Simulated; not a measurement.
Which functional gives which lattice for LaOF?

Starting cell:

Space group R-3m:H (No. 166). a = 4.048 Å, b = 4.048 Å, c = 20.273 Å, α = 90.00°, β = 90.00°, γ = 120.00°
```csv
atom,site,symmetry,x,y,z
La,6c,3m,0.3333,0.6667,0.9082
O,6c,3m,0.3333,0.6667,0.7898
F,6c,3m,0.6667,0.3333,0.7043
```

Plane waves and PAW, scalar-relativistic (no spin–orbit coupling), 8×8×8 k-mesh. No spin polarisation. In the setting of the table the starting cell (space group R-3m) has 7.150 × 7.150 × 7.150 Å, angles 32.9 / 32.9 / 32.9°. Each functional was followed to zero pressure with shape and atoms relaxed, then fitted over four more volumes within ±4 % of it.

(1) What cell, stiffness and gap does each give?

Answers

(1) 
| functional | V0 (Å³/atom) | cell | B0 (GPa) | B′ from the pressures | gap on the mesh | cutoff (eV) |
| --- | --- | --- | --- | --- | --- | --- |
| r2SCAN | 15.95 | 7.134 × 7.134 × 7.134 Å, angles 33.0 / 33.0 / 33.0° | 119 | 5.2 | 4.75 eV | 500 |
| PBE + D4 | 15.88 | 7.137 × 7.137 × 7.137 Å, angles 32.9 / 32.9 / 32.9° | 111 | 5.4 | 4.34 eV | 420 |
| revPBE + D3(BJ) | 16.01 | 7.159 × 7.159 × 7.159 Å, angles 32.8 / 32.8 / 32.8° | 106 | 5.7 | 4.40 eV | 420 |

Caveats: gaps at these levels are rough, and mostly too small.

Points behind the fit for revPBE + D3(BJ):

| V (Å³/atom) | E − Emin (meV/atom) | P (GPa) |
| --- | --- | --- |
| 15.366 | 9.36 | 4.87 |
| 15.686 | 2.26 | 2.29 |
| 16.006 | 0.00 | 0.01 |
| 16.326 | 2.00 | -1.98 |
| 16.646 | 7.73 | -3.70 |

All three functionals keep the rhombohedral cell close to the starting one, so the lattice hardly discriminates between them. Stiffness varies more, and it doesn't simply follow volume: PBE + D4 gives the smallest cell, yet r2SCAN gives the highest bulk modulus, 119 GPa. The curvature of the energy therefore differs between functionals, not just the position of its minimum. Without uncorrected PBE and revPBE runs, the part played by dispersion can't be separated from that of the exchange-correlation functional.

The wide gap fits an ionic compound of La³⁺ with filled anion shells. The valence-band top is probably mainly O 2p, since the more electronegative fluorine holds its 2p electrons deeper, while the empty states above the gap should be La 5d and 4f. The larger r2SCAN gap, 4.75 eV, probably reflects its orbital-dependent potential rather than its geometry, as its volume lies between those of the other two. Agreement with the starting cell alone does not establish which functional best describes the compound's elastic response.

Run times: 18 of the runs behind this (inputs of 6 atoms) took 3.1 to 21 s of wall time each (median 9.2 s), on 8 threads of Arm Neoverse V2. Launch command: `dft run input.yaml --threads 8 --pin off --max-ram 12288MiB --backend cpu --events-out ev --progress --plain --runs-dir out`. The hosts were shared with other jobs. The program was a development build.
